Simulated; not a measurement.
MgSe: the effect of functional

MgSe:

```xyz
4
Lattice="4.2494 0.0000 0.0000 -2.1247 3.6801 0.0000 0.0000 0.0000 6.8619" Properties=species:S:1:pos:R:3 pbc="T T T"
Se    0.0000    2.4534    2.5848
Se    2.1247    1.2267    6.0157
Mg    0.0000    2.4534    6.8503
Mg    2.1247    1.2267    3.4194
```

The cell comes from a database or a generator and needn't be the stable form of this composition.

The cell isn't the ideal one: volume scaled by 1.02.

Alike in all runs:

```yaml
Program: an electronic-structure code
Task: single point
Potentials_or_basis: built-in PAW
k_mesh: 7 × 7 × 4
Occupations: fermi-dirac, width 0.05 eV
Spin: no spin polarisation
```

| functional | cutoff | gap on the mesh (eV) | pressure (GPa) |
| --- | --- | --- | --- |
| LDA | 420 eV (not typed: the program's choice for these potentials) | 2.31 | -2.6 |
| PBEsol | 420 eV (not typed: the program's choice for these potentials) | ? | ? |
| r2SCAN | 500 eV (not typed: the program's choice for these potentials) | 3.27 | -0.9 |

Problem. What does the run with functional PBEsol give?

Solution. gap on the mesh 2.43 eV; pressure -1.1 GPa.

Caveats: odd divisions of the mesh miss points on the zone boundary, where band edges often lie, so the gap on the mesh can be too wide; the PAW data sets come from PBE, with cores solved anew for the run's functional, which leaves a small shift of forces and pressure.

Wall-clock times with 4 atoms in the input: PBEsol single point, 3.6 s; LDA single point, 5.9 s; r2SCAN single point, 8.8 s. They ran on one thread of Intel Xeon at 2.3 GHz. Launch command: `dft run input.yaml --threads 1 --pin off --max-ram 3584MiB --backend cpu --events-out ev --progress --plain --runs-dir out`. The times give a sense of scale, and aren't a controlled comparison. The hosts were shared, and the program was a development build.
